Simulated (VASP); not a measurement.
TiRh under changes of volume

One of the cells (15.418 Å³/atom); the others are scaled copies at fixed shape and fractional positions:

```xyz
2
Lattice="3.1358 0.0000 0.0000 0.0000 3.1358 0.0000 0.0000 0.0000 3.1358" Properties=species:S:1:pos:R:3 pbc="T T T"
Rh    0.0000    0.0000    0.0000
Ti    1.5679    1.5679    1.5679
```

The cell comes from a database or a generator and needn't be the stable form of this composition.

| Quantity | Value |
| --- | --- |
| Program | VASP 6.6.1 |
| Functional | PBEsol |
| Potentials or basis | VASP PAW PBE potentials, release 64 (Rh_pv, Ti_sv) |
| Cutoff | 520 eV |
| k mesh | 9 × 9 × 9 |
| Occupations | fermi-dirac, width 0.05 eV |
| Spin | no spin polarisation |

```tsv
volume (Å³/atom)	energy over the lowest point (meV/atom)	pressure (GPa)
14.209	3.73	4.2
14.511	0.00	-0.3
14.813	4.37	-4.4
15.418	?	?
15.720	58.01	-14.1
16.023	87.03	-16.7
```

Question: What does the run at 15.418 Å³/atom give?

Answer: Energy over the lowest point 34.14 meV/atom; pressure -11.2 GPa.

Worked out: A Birch-Murnaghan fit of order 3 (a polynomial in V^(-2/3)) to the other rows has its minimum at 14.49 Å³/atom with B0 = V·E''(V) = 209 GPa and B' = 4.6. It gives 34.17 meV/atom at 15.418 Å³/atom, against the run's 34.14, and -dE/dV = -11.2 GPa, against -11.2.

Energies are extrapolated to zero smearing.

Caveats: the PAW data sets were made with another functional, which shifts forces and pressure a little.

Cost: 5 timed runs behind this (PBEsol equation of state; inputs of 2 atoms) took 11 to 12 s of wall time each (median 11 s), on one MPI rank of Intel Xeon Platinum 8488C (Sapphire Rapids). Launch command: `mpirun -np 1 vasp_std > vasp.out`. The hosts were shared with other jobs, which can slow a run.
